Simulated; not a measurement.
# Ba2N: the effect of target pressure

Crystal: Ba2N.

```
CELL_PARAMETERS angstrom
2.01450 1.16307 7.47500
-2.01450 1.16307 7.47500
0.00000 -2.32614 7.47500
ATOMIC_POSITIONS crystal
Ba 0.73353 0.73353 0.73353
Ba 0.26647 0.26647 0.26647
N 0.00000 0.00000 0.00000
```

Alike in all runs:

| Item | Value |
| --- | --- |
| Program | unnamed code |
| Task | relaxation of cell and atoms |
| Functional | PBEsol |
| Potentials or basis | built-in PAW |
| Cutoff | 420 eV (not typed: the program's choice for these potentials) |
| k mesh | 8 × 8 × 8 |
| Occupations | fermi-dirac, width 0.05 eV |
| Spin | no spin polarisation |

Each run relaxes the cell or the atoms first.

```tsv
target pressure	relaxed volume (Å³/atom)
0 GPa	?
2 GPa	30.43
5 GPa	27.30
10 GPa	21.54
20 GPa	19.28
30 GPa	17.99
```

Question: What does the run with target pressure 0 GPa give?

Answer: Relaxed volume 33.37 Å³/atom.

Worked out: A parabola through the other rows of the relaxed volume, of slope -1.19 Å³/atom per GPa there, extrapolates to 32.38 Å³/atom, against the run's 33.37.

Caveats: the plane-wave basis is chosen anew once the cell has moved, so the energies of steps on either side of that aren't comparable; the PAW data sets come from PBE, with cores solved anew for the run's functional, which leaves a small shift of forces and pressure; the volume moved by over 15 % (some runs).

Timing: 6 timed runs behind this (PBEsol cell relaxation; inputs of 3 atoms) took 27 to 61 s of wall time each (median 41 s), on 2 threads of Intel Xeon Platinum 8375C (Ice Lake). Launch command: `dft run input.yaml --threads 2 --pin off --max-ram 5632MiB --backend cpu --events-out ev --progress --plain --runs-dir out`. The hosts were shared with other jobs. The program was a development build.
